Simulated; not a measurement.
# LaRu3Si2: the cost of one run

Program: an electronic-structure code. Level of theory: DFT r²SCAN, scalar-relativistic, plane waves, PAW. These are calculated values, not measurements.

## (1) Starting point

The structure is hexagonal, space group P6/mmm (No. 191). Conventional cell: a = 5.939 Å, b = 5.939 Å, c = 3.274 Å, α = 90.00°, β = 90.00°, γ = 120.00°. Around La (site symmetry 6/mmm) lie 2 La at 3.27 Å and 12 Ru at 3.39 Å and 6 Si at 3.43 Å. Around Si (site symmetry -6m2) lie 6 Ru at 2.37 Å and 3 La at 3.43 Å. Ru (site symmetry mmm) is surrounded by 4 Si at 2.37 Å.

Structure file:

```xyz
12
Lattice="5.9391 0.0000 0.0000 -2.9695 5.1434 0.0000 0.0000 0.0000 6.5476" Properties=species:S:1:pos:R:3 pbc="T T T"
La    0.0000    0.0000    0.0000
La    0.0000    0.0000    3.2738
Si    0.0000    3.4289    0.0000
Si    2.9695    1.7145    3.2738
Si    2.9695    1.7145    0.0000
Si    0.0000    3.4289    3.2738
Ru    0.0000    5.1434    1.6369
Ru    1.4848    2.5717    4.9107
Ru   -1.4848    2.5717    1.6369
Ru    2.9695    0.0000    4.9107
Ru    1.4848    2.5717    1.6369
Ru    4.4543    2.5717    4.9107
```

This cell comes from an earlier session at r²SCAN: 16.668 Å³/atom at 0.00 GPa, on a 8×8×6 mesh.

## (2) Antiferromagnetic, in the cell as typed

Contents of input.yaml:

```yaml
crystal:
  lattice:
    - [5.9390940126, 0.0, 0.0]
    - [-2.9695470063, 5.1434062904, 0.0]
    - [0.0, 0.0, 6.5476261881]
  atoms:
    - { symbol: La, position: [0.0, 0.0, 0.0] }
    - { symbol: La, position: [0.0, 0.0, 0.5] }
    - { symbol: Si, position: [0.3333333333, 0.6666666667, 0.0] }
    - { symbol: Si, position: [0.6666666667, 0.3333333333, 0.5] }
    - { symbol: Si, position: [0.6666666667, 0.3333333333, 0.0] }
    - { symbol: Si, position: [0.3333333333, 0.6666666667, 0.5] }
    - { symbol: Ru, position: [0.5, 1.0, 0.25], spin: 1.0 }
    - { symbol: Ru, position: [0.5, 0.5, 0.75], spin: -1.0 }
    - { symbol: Ru, position: [0.0, 0.5, 0.25], spin: 1.0 }
    - { symbol: Ru, position: [0.5, 0.0, 0.75], spin: -1.0 }
    - { symbol: Ru, position: [0.5, 0.5, 0.25], spin: 1.0 }
    - { symbol: Ru, position: [1.0, 0.5, 0.75], spin: -1.0 }
basis:
  ecutwfc: 500
  ecutrho_ratio: 4
kpoints:
  mp_grid: { grid: [8, 8, 6] }
hamiltonian:
  xc: r2scan
scf:
  occupations: { method: gaussian, width: 0.05 }
  lower_state_search: "off"
output:
  forces: true
  stress: true
  eigenvalues: true
  populations: true
magnetization:
  spin_polarized: true
```

Started as:

```sh
$ dft run input.yaml --threads 4 --pin off --max-ram 10240MiB --backend cpu --events-out ev --progress --plain --runs-dir out
```

What time and memory should one allow on 4 threads of Intel Xeon at 2.70GHz, shared host?

About 62 s, with a peak of 2 GiB.
